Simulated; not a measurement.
Runs of the program on Ra. The structure is cubic, space group Im-3m (No. 229). The conventional cell has a = 5.148 Å, b = 5.148 Å, c = 5.148 Å, α = 90.00°, β = 90.00°, γ = 90.00°. Ra (site symmetry m-3m) has 8 Ra at 4.46 Å as nearest neighbours.

```tsv
task	level	potentials or basis	spin	cell	k mesh	cutoff (eV)	smearing	atoms under strain	points for each segment of the path	other keys	gap on the mesh (eV)	pressure (GPa)
elastic constants	SVWN5	built-in PAW earlier set	off	volume scaled by 1.08	5 × 5 × 5	540	gaussian 0.05 eV	relaxed	-	-	none	-1.2
single point	r2SCAN	SSSP precision PAW	off	as given	5 × 5 × 5	1225	fermi-dirac 0.05 eV	-	-	hamiltonian.xc = r2scan; basis.xc_grid = 3	none	(a)
elastic constants	RPBE+D4	built-in PAW earlier set	off	as given	6 × 6 × 6	800	gaussian 0.025 eV	relaxed	-	basis.ecutwfc = 58.8 Ry; scf.n_extra_bands = 4	none	0.4
band structure	r2SCAN	SSSP precision PAW	off	cell strained at random at fixed volume	6 × 6 × 6	1225	tetrahedron	-	14	-	none	0.8
electrostatic potential	PBEsol	SSSP precision PAW	off	as given	7 × 7 × 7	1225	fermi-dirac 0.025 eV	-	-	basis.ecutrho_ratio = 4; kpoints.mp_grid.shift = [0.5, 0.5, 0.5]	none	-0.4
density of states	RPBE	SSSP precision PAW	off	as given	5 × 5 × 5	699	gaussian 0.025 eV	-	-	scf.n_extra_bands = 16; hamiltonian.xc = rpbe; basis.ecutwfc = 51.4 Ry	none	1.2
single point	revPBE+D3(BJ)	SSSP precision PAW	off	as given	5 × 5 × 5	1225	fermi-dirac 0.15 eV	-	-	magnetization = left out; hamiltonian.xc = revpbe	none	(b)
elastic constants	RPBE+D4	SSSP efficiency PAW	collinear, ferromagnetic start	as given	5 × 5 × 5	1225	cold 0.05 eV	relaxed	-	scf.n_extra_bands = 16	none	0.2
```

**Question.** Fill in the values left out.

**Answer.** (a) 0.3; (b) 0.1.

Caveats: spin-orbit coupling is left out, which moves the levels of the heavy elements; pairwise dispersion overbinds metals, which lowers pressure and volume (some runs); the potentials were made for another functional, which shifts forces and pressure (some runs); the elastic tensor has a negative eigenvalue, so either the cell is unstable as it stands or the mesh is too thin (some runs); the PAW data sets come from PBE, with cores solved anew for the run's functional, which leaves a small shift of forces and pressure (some runs); the cutoff lies under the one recommended for these potentials (some runs); elastic constants of metals need much finer meshes, so these are rough (some runs).

A k mesh can miss the band edges, and the runs leave out spin-orbit coupling on Ra.

A gap of «none» marks a metal or a gap under the smearing width.

Runs at the PBE level aren't shown here.

Run times: 8 timed runs behind this took 1.4 to 55 s of wall time each (median 4.1 s), on 2 threads of AMD EPYC 7R43 (Zen 3) or Intel Xeon 6975P-C (Granite Rapids). Among them: revPBE+D3(BJ) single point, 2.2 s; r2SCAN single point, 3 s; SVWN5 elastic-constant run, 5.2 s; RPBE+D4 elastic-constant run (2 runs), 17 to 37 s each; r2SCAN band structure, 55 s. Launch command: `dft run input.yaml --threads 2 --pin off --max-ram 5632MiB --backend cpu --events-out ev --progress --plain --runs-dir out`. Each time covers all that its run computed. The hosts were shared with other jobs. The program was a development build.
